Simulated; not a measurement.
**MgCu4Sn: sound and stiffness along [100], [110] and [111]**

The calculation used an electronic-structure code, DFT PBE, scalar-relativistic, plane waves, PAW. Cutoff 420 eV, 10×10×10 k-points (Γ-centred), Fermi-Dirac smearing of 0.15 eV. No spin polarisation.

Relaxed structure:
```cif
data_structure
_symmetry_space_group_name_H-M 'F-43m'
_symmetry_Int_Tables_number 216
_cell_length_a 7.0858
_cell_length_b 7.0858
_cell_length_c 7.0858
_cell_angle_alpha 90.000
_cell_angle_beta 90.000
_cell_angle_gamma 90.000
_cell_volume 355.76
loop_
_atom_site_label
_atom_site_type_symbol
_atom_site_symmetry_multiplicity
_atom_site_Wyckoff_symbol
_atom_site_fract_x
_atom_site_fract_y
_atom_site_fract_z
_atom_site_occupancy
Mg1 Mg 4 c 0.25000 0.25000 0.25000 1
Cu1 Cu 16 e 0.12453 0.37547 0.87547 1
Sn1 Sn 4 a 0.00000 0.00000 0.00000 1
```

In a metal, frequencies and elastic constants depend on the k mesh and the smearing, soft modes and shear constants most.

With ions relaxed, on the cubic axes: C11 = 161.2, C12 = 68.6, C44 = 61.1 GPa. The density is 7.416 g/cm³.

Question: Is the crystal stable against strain, and how anisotropic is it?

Answer: Born's conditions hold: C11 + 2C12 = 298.4, C11 − C12 = 92.7 and C44 = 61.1 GPa are all positive. B = (C11 + 2C12)/3 = 99.5 GPa. The two shear moduli are C44 and C′ = (C11 − C12)/2 = 46.3 GPa, so Zener's ratio is A = C44/C′ = 1.32: the tetragonal shear C′ is the soft one, as in many fcc and bcc metals and zincblende crystals. The Cauchy pressure C12 − C44 is 7.5 GPa; it would vanish for pair forces between atoms on inversion centres at zero pressure, and a positive value is usual with metallic or many-body binding, and where atoms off inversion centres relax under shear, which lowers C44.

Question: Give the sound speeds along the three symmetry directions.

Answer: The Christoffel equation gives ρv² for each branch:
```csv
direction,branch,ρv²,GPa,v (m/s)
[100],L,C11,161.2,4663
[100],T (×2),C44,61.1,2870
[110],L,(C11 + C12 + 2C44)/2,176.0,4872
[110],"T, u ∥ [001]",C44,61.1,2870
[110],"T, u ∥ [1-10]",(C11 − C12)/2,46.3,2500
[111],L,(C11 + 2C12 + 4C44)/3,180.9,4939
[111],T (×2),(C11 − C12 + C44)/3,51.2,2629
```

Question: How does Young's modulus depend on direction?

Answer: Inverting gives S11 = 8.312, S12 = -2.480, S44 = 16.369 TPa⁻¹. Along a unit vector (l, m, n), 1/E = S11 − 2(S11 − S12 − S44/2)(l²m² + m²n² + n²l²), where the last bracket is 0, 1/4 and 1/3 for [100], [110] and [111]: E = 120, 143 and 152 GPa. With A > 1 the body diagonal is stiffest. For a film on (001), the biaxial modulus is C11 + C12 − 2C12²/C11 = 171 GPa and the normal strain is −2C12/C11 = -0.85 times the in-plane one.

Cost: 2 runs of about 21 core-minutes in all, on Intel Xeon 6975P-C (Granite Rapids) (shared hosts).